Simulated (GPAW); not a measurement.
# ZrS (Fm-3m) in GPAW: a series of runs, part 2 of 2

GPAW 26.7.0. Earlier steps stand in the parts before.

### Step 5. Relaxation of cell and atoms, BLYP+D4

Contents of run.py:

```python
from ase.calculators.mixing import SumCalculator
from ase.filters import FrechetCellFilter
from ase.io import read, write
from ase.optimize import BFGS
from dftd4.ase import DFTD4
from gpaw import GPAW, PW, setup_paths

setup_paths.insert(0, '.')

atoms = read('POSCAR')

calc = GPAW(mode=PW(600),
            xc='BLYP',
            kpts={'size': (9, 9, 9), 'gamma': True},
            occupations={'name': 'fermi-dirac', 'width': 0.05},
            nbands=19,
            convergence={'density': 1e-05, 'forces': 0.0001},
            eigensolver='davidson',
            maxiter=150,
            txt='gpaw.txt')
atoms.calc = SumCalculator([calc, DFTD4(method='blyp')])
opt = BFGS(FrechetCellFilter(atoms), trajectory='relax.traj', logfile='-')
done = opt.run(fmax=0.05, steps=40)
calc.write('gs.gpw')
write('result.traj', atoms)
print('Converged:', done)
print('Cell:', atoms.cell.cellpar().round(4))
print('Volume:', round(atoms.get_volume(), 4))
print(atoms.get_scaled_positions().round(5))
```

Contents of POSCAR:

```
ZrS
1.0
    0.0000000000      2.6250000000      2.6250000000
    2.6250000000      0.0000000000      2.6250000000
    2.6250000000      2.6250000000      0.0000000000
Zr S
1 1
Direct
    0.0000000000      0.0000000000      0.0000000000
    0.5000000000      0.5000000000      0.5000000000
```

Potentials or basis: PAW data sets generated in the run's folder for this functional, pw.

Launch:

```bash
$ gpaw-setup -f BLYP S Zr
$ OMP_NUM_THREADS=1 python run.py
```

gpaw.txt:

```text
__  _  _
 | _ |_)|_||  |
 |__||  | ||/\| - 26.7.0

Input parameters:
  mode=PW(ecut=600.0),
  convergence={'density': 1e-05, 'forces': 0.0001},
  eigensolver=Davidson(niter=2),
  kpts=MonkhorstPack(size=(9, 9, 9), gamma=True),
  maxiter=150,
  nbands=19,
  occupations=Occupations(name='fermi-dirac', width=0.05),
  xc=XC(name='BLYP')

Diagonalizing LCAO Hamiltonian
Converting LCAO to pw mode

               S

       Zr

Atoms  # Å, Bohr magnetons
|   | symbol |        x |        y |        z |    initial magnetic moments |
|---|--------|----------|----------|----------|-----------------------------|
| 0 |     Zr | 0.000000 | 0.000000 | 0.000000 | ( 0.0000,  0.0000,  0.0000) |
| 1 |      S | 2.625000 | 2.625000 | 2.625000 | ( 0.0000,  0.0000,  0.0000) |

Unit cell  # Å
| periodic |        x |        y |        z |  lengths |    angles |
|----------|----------|----------|----------|----------|-----------|
|      yes | 0.000000 | 2.625000 | 2.625000 | 3.712311 | 60.000000 |
|      yes | 2.625000 | 0.000000 | 2.625000 | 3.712311 | 60.000000 |
|      yes | 2.625000 | 2.625000 | 0.000000 | 3.712311 | 60.000000 |

Number of symmetries: 48
[... 51 lines left out ...]

BZ-sampling:
  Number of BZ points: 729
  Number of IBZ points: 35
[... 122 lines left out ...]
convergence criteria:
- Maximum integral of absolute [dens]ity change: 1e-05 electrons / valence electron
- Maximum change in the atomic [forces] across last 2 cycles: 0.0001 eV/Ang OR
Maximum error relative to the maximum force is below inf
- Maximum [total energy] change in last 3 cyles: 0.0005 eV / valence electron
- Maximum integral of absolute [eigenst]ate change: 4e-08 eV^2 / valence electron
maximum number of iterations: 150

SCF iterations
|iter     | |      energy | eigst |  dens |force |
|---------|-|-------------|-------|-------|------|
|iter:   1| |  -12.557652 | +0.25 |       |      |
|iter:   2| |  -12.546614 | -0.96 | -1.28 |      |
|iter:   3| |  -12.440470 | -1.57 | -1.32 |      |
|iter:   4| |  -12.437464 | -3.27 | -1.89 |      |
|iter:   5| |  -12.439834c| -3.56 | -2.13 |      |
|iter:   6| |  -12.439849c| -4.53 | -3.27 |      |
|iter:   7| |  -12.439858c| -5.22 | -3.73 |      |
|iter:   8| |  -12.439858c| -6.07 | -4.64 |      |
|iter:   9| |  -12.439858c| -6.78 | -5.13c|      |
|iter:  10| |  -12.439858c| -7.57c| -5.70c|      |
|iter:  11| |  -12.439858c| -8.40c| -6.08c|-22.84c|

Converged in 11 steps
Energy contributions relative to reference atoms: (reference = -108770.142784)

Energy contributions:
  Kinetic:          13.890908
  Coulomb:         -13.035829
  Zero:              0.406634
  External:          0.000000
  Xc:              -13.695154
  Entropy:          -0.012833
  Spinorbit:         0.000000
  ----------------------------
  Free energy:     -12.446275
  Extrapolated:    -12.439858
[... 27 lines left out ...]
Stress tensor  # eV/Ang^3
|         x |         y |         z |
|-----------|-----------|-----------|
| -0.028382 | -0.000000 |  0.000000 |
| -0.000000 | -0.028382 |  0.000000 |
|  0.000000 |  0.000000 | -0.028382 |

Forces  # eV/Ang
|        x |       y |       z |
|----------|---------|---------|
|  0.00000 | 0.00000 | 0.00000 |  # Zr   0
| -0.00000 | 0.00000 | 0.00000 |  # S    1

Diagonalizing LCAO Hamiltonian
Converting LCAO to pw mode

               S

       Zr

Atoms  # Å, Bohr magnetons
|   | symbol |        x |         y |         z |    initial magnetic moments |
|---|--------|----------|-----------|-----------|-----------------------------|
| 0 |     Zr | 0.000000 | -0.000000 | -0.000000 | ( 0.0000,  0.0000,  0.0000) |
| 1 |      S | 2.621845 |  2.621845 |  2.621845 | ( 0.0000,  0.0000,  0.0000) |

Unit cell  # Å
| periodic |        x |        y |        z |  lengths |    angles |
|----------|----------|----------|----------|----------|-----------|
|      yes | 0.000000 | 2.621845 | 2.621845 | 3.707848 | 59.999997 |
|      yes | 2.621845 | 0.000000 | 2.621845 | 3.707848 | 59.999997 |
|      yes | 2.621845 | 2.621845 | 0.000000 | 3.707848 | 59.999997 |

Number of symmetries: 12
Symmetry operations  # r_c * U_cc + t_c -> r_c
|    | kind |            matrix            |
|----|------|------------------------------|
|  0 |  E   |  1, 0, 0,  0, 1, 0,  0, 0, 1 |
|  1 |  σ   |  1, 0, 0,  0, 0, 1,  0, 1, 0 |
|  2 |  σ   |  0, 1, 0,  1, 0, 0,  0, 0, 1 |
|  3 |  C3  |  0, 1, 0,  0, 0, 1,  1, 0, 0 |
|  4 |  C3  |  0, 0, 1,  1, 0, 0,  0, 1, 0 |
|  5 |  σ   |  0, 0, 1,  0, 1, 0,  1, 0, 0 |
|  6 |  C2  |  0, 0,-1,  0,-1, 0, -1, 0, 0 |
|  7 |  S6  |  0, 0,-1, -1, 0, 0,  0,-1, 0 |
[... 130 lines left out ...]
convergence criteria:
- Maximum integral of absolute [dens]ity change: 1e-05 electrons / valence electron
- Maximum change in the atomic [forces] across last 2 cycles: 0.0001 eV/Ang OR
Maximum error relative to the maximum force is below inf
- Maximum [total energy] change in last 3 cyles: 0.0005 eV / valence electron
- Maximum integral of absolute [eigenst]ate change: 4e-08 eV^2 / valence electron
maximum number of iterations: 150

SCF iterations
|iter     | |      energy | eigst |  dens |force |
|---------|-|-------------|-------|-------|------|
|iter:   1| |  -12.552348 | +0.26 |       |      |
|iter:   2| |  -12.542426 | -0.95 | -1.29 |      |
|iter:   3| |  -12.436952 | -1.56 | -1.32 |      |
|iter:   4| |  -12.433459 | -3.25 | -1.89 |      |
|iter:   5| |  -12.435856c| -3.58 | -2.13 |      |
|iter:   6| |  -12.435870c| -4.57 | -3.30 |      |
|iter:   7| |  -12.435879c| -5.24 | -3.74 |      |
|iter:   8| |  -12.435879c| -6.04 | -4.65 |      |
|iter:   9| |  -12.435880c| -6.73 | -5.15c|      |
|iter:  10| |  -12.435880c| -7.53c| -5.79c|      |
|iter:  11| |  -12.435880c| -8.38c| -6.15c|-22.38c|

Converged in 11 steps
Energy contributions relative to reference atoms: (reference = -108770.142784)

Energy contributions:
  Kinetic:          14.278984
  Coulomb:         -13.341264
  Zero:              0.405660
  External:          0.000000
  Xc:              -13.772879
  Entropy:          -0.012760
  Spinorbit:         0.000000
  ----------------------------
  Free energy:     -12.442260
  Extrapolated:    -12.435880
[... 27 lines left out ...]
Stress tensor  # eV/Ang^3
|         x |         y |         z |
|-----------|-----------|-----------|
| -0.031456 | -0.000000 | -0.000000 |
| -0.000000 | -0.031456 | -0.000000 |
| -0.000000 | -0.000000 | -0.031456 |

Forces  # eV/Ang
|        x |       y |        z |
|----------|---------|----------|
| -0.00000 | 0.00000 |  0.00000 |  # Zr   0
| -0.00000 | 0.00000 | -0.00000 |  # S    1

Interpolating wave functions to new cell

               S

       Zr

Atoms  # Å, Bohr magnetons
|   | symbol |        x |         y |        z |    initial magnetic moments |
|---|--------|----------|-----------|----------|-----------------------------|
| 0 |     Zr | 0.000000 | -0.000000 | 0.000000 | ( 0.0000,  0.0000,  0.0000) |
| 1 |      S | 2.614611 |  2.614611 | 2.614611 | ( 0.0000,  0.0000,  0.0000) |

Unit cell  # Å
| periodic |        x |        y |        z |  lengths |    angles |
|----------|----------|----------|----------|----------|-----------|
|      yes | 0.000001 | 2.614611 | 2.614611 | 3.697618 | 59.999986 |
|      yes | 2.614611 | 0.000001 | 2.614611 | 3.697618 | 59.999986 |
|      yes | 2.614611 | 2.614611 | 0.000001 | 3.697618 | 59.999986 |

Number of symmetries: 12
Symmetry operations  # r_c * U_cc + t_c -> r_c
|    | kind |            matrix            |
|----|------|------------------------------|
|  0 |  E   |  1, 0, 0,  0, 1, 0,  0, 0, 1 |
|  1 |  σ   |  1, 0, 0,  0, 0, 1,  0, 1, 0 |
|  2 |  σ   |  0, 1, 0,  1, 0, 0,  0, 0, 1 |
|  3 |  C3  |  0, 1, 0,  0, 0, 1,  1, 0, 0 |
|  4 |  C3  |  0, 0, 1,  1, 0, 0,  0, 1, 0 |
|  5 |  σ   |  0, 0, 1,  0, 1, 0,  1, 0, 0 |
|  6 |  C2  |  0, 0,-1,  0,-1, 0, -1, 0, 0 |
|  7 |  S6  |  0, 0,-1, -1, 0, 0,  0,-1, 0 |
[... 130 lines left out ...]
convergence criteria:
- Maximum integral of absolute [dens]ity change: 1e-05 electrons / valence electron
- Maximum change in the atomic [forces] across last 2 cycles: 0.0001 eV/Ang OR
Maximum error relative to the maximum force is below inf
- Maximum [total energy] change in last 3 cyles: 0.0005 eV / valence electron
- Maximum integral of absolute [eigenst]ate change: 4e-08 eV^2 / valence electron
maximum number of iterations: 150

SCF iterations
|iter     | |      energy | eigst |  dens |force |
|---------|-|-------------|-------|-------|------|
|iter:   1| |  -12.428258 |       |       |      |
|iter:   2| |  -12.427842 | -3.85 | -2.28 |      |
|iter:   3| |  -12.425567c| -3.33 | -2.30 |      |
|iter:   4| |  -12.425207c| -4.46 | -2.80 |      |
|iter:   5| |  -12.425217c| -5.76 | -3.27 |      |
|iter:   6| |  -12.425229c| -6.15 | -3.60 |      |
|iter:   7| |  -12.425230c| -7.26 | -4.47 |      |
|iter:   8| |  -12.425230c| -8.03c| -4.89 |      |
|iter:   9| |  -12.425230c| -9.15c| -6.01c|      |
|iter:  10| |  -12.425230c|-10.01c| -6.28c|-24.30c|

Converged in 10 steps
Energy contributions relative to reference atoms: (reference = -108770.142784)

Energy contributions:
  Kinetic:          15.184247
  Coulomb:         -14.053596
  Zero:              0.403425
  External:          0.000000
  Xc:              -13.953009
  Entropy:          -0.012594
  Spinorbit:         0.000000
  ----------------------------
  Free energy:     -12.431527
  Extrapolated:    -12.425230
[... 27 lines left out ...]
Stress tensor  # eV/Ang^3
|         x |         y |         z |
|-----------|-----------|-----------|
| -0.038698 | -0.000000 | -0.000000 |
| -0.000000 | -0.038698 | -0.000000 |
| -0.000000 | -0.000000 | -0.038698 |

Forces  # eV/Ang
|       x |        y |       z |
|---------|----------|---------|
| 0.00000 |  0.00000 | 0.00000 |  # Zr   0
| 0.00000 | -0.00000 | 0.00000 |  # S    1

# Writing to gs.gpw (mode='')
```

Results:

```
Free energy                            : -13.6813 eV
Relaxed volume                         : 17.87 Å³/atom
Relaxed cell                           : a = 3.698 Å, b = 3.698 Å, c = 3.698 Å, α = 60.00°, β = 60.00°, γ = 60.00°
Space group after relaxing (to 0.05 Å) : Fm-3m (No. 225)
Energy gained by relaxing              : 0.8 meV/atom
Ionic steps                            : 3
Pressure after relaxing                : 0.0 GPa
Band gap on the k mesh                 : none (metal or under the smearing width)
Dispersion energy per atom             : -0.625 eV
```

Step by step:
```
step  energy change (eV)  largest force (eV/Å)  pressure (GPa)  volume (Å³)
   1              0.0000                0.0000           -1.49        36.18
   2             -0.0009                0.0000           -1.04        36.05
   3             -0.0017                0.0000            0.02        35.75
```

Final structure:
```xyz
2
Lattice="0.0000 2.6146 2.6146 2.6146 0.0000 2.6146 2.6146 2.6146 0.0000" Properties=species:S:1:pos:R:3 pbc="T T T"
Zr    0.0000    0.0000    0.0000
S     2.6146    2.6146    2.6146
```

Caveat: the real-space grid changes only in steps as the cell moves; pairwise dispersion overbinds metals, which lowers pressure and volume.

### Step 6. Overview

```tsv
level	potentials or basis	optimizer	fmax	max steps	eigensolver	gap on the mesh (eV)	pressure (GPa)	relaxed volume (Å³/atom)
revPBE+D3(BJ)	the program's PAW data sets (release 1.2.1) made for this functional, pw	BFGS	0.05 eV/Å	40	-	none	0.0	16.85
revPBE+D4	the program's PAW data sets (release 1.2.1) made for this functional, pw	LBFGS	0.01 eV/Å	40	-	none	0.0	17.25
BLYP+D3(BJ)	PAW data sets generated in the run's folder for this functional, pw	BFGS	0.02 eV/Å	60	davidson	none	0.0	17.25
BLYP+D4	PAW data sets generated in the run's folder for this functional, pw	BFGS	0.05 eV/Å	40	davidson	none	0.0	17.87
```

Alike in all rows: task relaxation of cell and atoms; no spin polarisation; cell relaxed; k mesh 9 × 9 × 9; cutoff (eV) 600; smearing fermi-dirac 0.05 eV.

Caveats: the real-space grid changes only in steps as the cell moves; pairwise dispersion overbinds metals, which lowers pressure and volume.

Absolute energies hang on the potentials; compare differences alone.
